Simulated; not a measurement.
Crystal: MnS.

```
Mn S
1.0
     3.95358    0.00000    0.00000
    -1.97679    3.42390    0.00000
     0.00000    0.00000    6.34253
Mn S
2 2
Direct
  0.66667 0.33333 0.49884
  0.33333 0.66667 0.99884
  0.33333 0.66667 0.62615
  0.66667 0.33333 0.12615
```

The cell is a database's computed one.

| Item | Value |
| --- | --- |
| Program | unnamed code |
| Task | relaxation of cell and atoms |
| Functional | LDA |
| Potentials or basis | built-in PAW |
| Cutoff | 420 eV (not typed: the program's choice for these potentials) |
| k mesh | 8 × 8 × 4 |
| Occupations | fermi-dirac, width 0.05 eV |
| Spin | collinear spin, ferromagnetic start |
| Starting moments | [4.0, 4.0, 0.0, 0.0] μB |

At the start: volume 21.46 Å³/atom.

How do energy, volume and symmetry change on relaxing?

It ends after 10 steps and the volume is 14.49 Å³/atom (-32.5 %); space group P6_3mc (No. 186, to 0.05 Å); moment 0.20 μB per cell.

The path:
| step | energy change (eV) | largest force (eV/Å) | volume (Å³) |
| --- | --- | --- | --- |
| 1 | 0.0000 | 0.2476 | 85.86 |
| 2 | -0.0854 | 0.1473 | 82.26 |
| 3 | -0.1831 | 0.1533 | 74.55 |
| 4 | -0.6063 | 0.4396 | 64.31 |
| 5 | -0.8292 | 0.0312 | 55.36 |
| 6 | -0.9004 | 0.2288 | 58.63 |
| 7 | -0.9074 | 0.0516 | 58.15 |
| 8 | -0.9085 | 0.0003 | 57.93 |
| 9 | -0.9085 | 0.0015 | 57.95 |
| 10 | -0.9058 | 0.0013 | 57.95 |

Final structure:
```cif
data_structure
_symmetry_space_group_name_H-M 'P 1'
_symmetry_Int_Tables_number 1
_cell_length_a 3.3736
_cell_length_b 3.3736
_cell_length_c 5.8797
_cell_angle_alpha 90.000
_cell_angle_beta 90.000
_cell_angle_gamma 120.000
_cell_volume 57.95
loop_
_atom_site_label
_atom_site_type_symbol
_atom_site_fract_x
_atom_site_fract_y
_atom_site_fract_z
_atom_site_occupancy
Mn1 Mn 0.66667 0.33333 0.49451 1
Mn2 Mn 0.33333 0.66667 0.99451 1
S1 S 0.33333 0.66667 0.63049 1
S2 S 0.66667 0.33333 0.13049 1
```

Caveat: the volume moved by over 15 %; the plane-wave basis is chosen anew once the cell has moved, so the energies of steps on either side of that aren't comparable; the moment fell far below its start of 4 μB, so a state of higher moment may lie lower in energy; the PAW data sets come from PBE, with cores solved anew for the run's functional, which leaves a small shift of forces and pressure; the starting moments weren't kept.

Run time: the LDA cell relaxation behind this (4 atoms in its input) took 59 s of wall time on 2 threads of Intel Xeon Platinum 8488C (Sapphire Rapids), with a peak memory of 0.54 GiB. Command: `dft run input.yaml --threads 2 --pin off --max-ram 5632MiB --backend cpu --events-out ev --progress --plain --runs-dir out`. The host was shared, so the time is rough. The program was a development build.
